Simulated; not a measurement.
Runs of the program on BiClO. Symmetry: P4/nmm, No. 129, tetragonal system. The conventional cell has a = 3.886 Å, b = 3.886 Å, c = 7.349 Å, α = 90.00°, β = 90.00°, γ = 90.00°. Around Bi (site symmetry 4mm) lie 4 O at 2.31 Å. Around Cl (site symmetry 4mm) lie 5 Bi at 3.06 to 3.50 Å and 4 O at 3.24 Å and 4 Cl at 3.50 Å. O (site symmetry -4m2) is surrounded by 4 Bi at 2.31 Å.

| task | level | cell | cutoff (eV) | smearing | points for each segment of the path | gap on the mesh (eV) | pressure (GPa) | largest force (eV/Å) |
| --- | --- | --- | --- | --- | --- | --- | --- | --- |
| band structure | PBE | as given | 420 | fermi-dirac 0.05 eV | 14 | 2.64 | 4.2 | 0.34 |
| band structure | LDA | as given | 420 | fermi-dirac 0.05 eV | 14 | 2.49 | -3.1 | (b) |
| relaxation of cell and atoms | PBE | relaxed | 420 | fermi-dirac 0.05 eV | - | 2.62 | 0.0 | - |
| band structure | PBEsol | as given | 420 | fermi-dirac 0.05 eV | 14 | (a) | -0.2 | 0.10 |
| single point | PBE | as given | 420 | gaussian 0.011 eV | - | 2.64 | 4.2 | 0.34 |
| band structure | r2SCAN | as given | 500 | fermi-dirac 0.05 eV | 14 | (c) | 1.3 | 0.04 |

Alike in all rows: potentials or basis built-in PAW; no spin polarisation; k mesh 7 × 7 × 4.

Q: Fill in the values left out.

A: (a) 2.52; (b) 0.12; (c) 3.05.

Caveats: spin-orbit coupling is left out, which as a rule narrows the gap of such compounds by several tenths of an eV; the PAW data sets come from PBE, with cores solved anew for the run's functional, which leaves a small shift of forces and pressure (some runs); odd divisions of the mesh miss points on the zone boundary, where band edges often lie, so the gap on the mesh can be too wide (some runs); the plane-wave basis is chosen anew once the cell has moved, so the energies of steps on either side of that aren't comparable (some runs).

A k mesh can miss the band edges, and the runs leave out spin-orbit coupling on Bi.

Wall time of the runs with 6 atoms in the input: PBE single point, 2.7 s; PBE band structure, 11 s; PBEsol band structure, 13 s; LDA band structure, 17 s; r2SCAN band structure, 24 s; PBE cell relaxation, 51 s. They ran on 2 threads of Arm Neoverse V2. Launch command: `dft run input.yaml --threads 2 --pin off --max-ram 5632MiB --backend cpu --events-out ev --progress --plain --runs-dir out`. Each time covers all that its run computed. The hosts were shared, so the times are rough. The program was a development build.
